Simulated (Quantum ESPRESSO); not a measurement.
# AlGaN2 under changes of volume

One of the cells (10.917 Å³/atom); the others are scaled copies at fixed shape and fractional positions:

```
Ga Al N
1.0
     3.14528    0.00000    0.00000
    -1.57264    2.72389    0.00000
     0.00000    0.00000    5.09689
Ga Al N
1 1 2
Direct
  0.66667 0.33333 0.49717
  0.00000 0.00000 0.99926
  0.00000 0.00000 0.62816
  0.66667 0.33333 0.11180
```

The cell comes from a database or a generator and needn't be the stable form of this composition.

```yaml
Program: Quantum ESPRESSO 7.5
Functional: LDA
Potentials_or_basis: GBRV 1.5 LDA
Cutoff: 762 eV
Density_cutoff: 6095 eV
k_mesh: 10 × 10 × 5
Occupations: fermi-dirac, width 0.05 eV
Spin: no spin polarisation
```

```csv
volume (Å³/atom),energy over the lowest point (meV/atom),pressure (GPa),gap on the mesh (eV)
10.262,12.18,9.2,3.34
10.480,?,?,?
10.698,0.00,-0.2,3.04
10.917,2.85,-4.2,2.89
11.135,10.88,-7.8,2.74
11.353,23.58,-11.1,2.60
11.572,40.46,-14.0,2.47
```

Question: What does the run at 10.480 Å³/atom give?

Answer: Energy over the lowest point 2.89 meV/atom; pressure 4.2 GPa; gap on the mesh 3.19 eV.

Worked out: A Birch-Murnaghan fit of order 3 (a polynomial in V^(-2/3)) to the other rows has its minimum at 10.69 Å³/atom with B0 = V·E''(V) = 207 GPa and B' = 4.3 at fixed shape and positions, which overstates the stiffness. It gives 2.88 meV/atom at 10.480 Å³/atom, against the run's 2.89, and -dE/dV = 4.4 GPa, against 4.2. A straight line through the other rows of the gap, of slope -7.29 eV per unit of ln V (its deformation potential), gives 3.19 eV, against the run's 3.19.

Energies are extrapolated to zero smearing.

Spin-orbit coupling on Ga is left out.

Cost: 7 timed runs behind this (LDA single point; inputs of 4 atoms) took 15 to 16 s of wall time each (median 16 s), on 2 MPI ranks of Intel Xeon 6975P-C (Granite Rapids). Launch command: `OMP_NUM_THREADS=1 mpirun -n 2 pw.x -nk 2 -in pw.in > pw.out`. The hosts were shared with other jobs, which can slow a run.
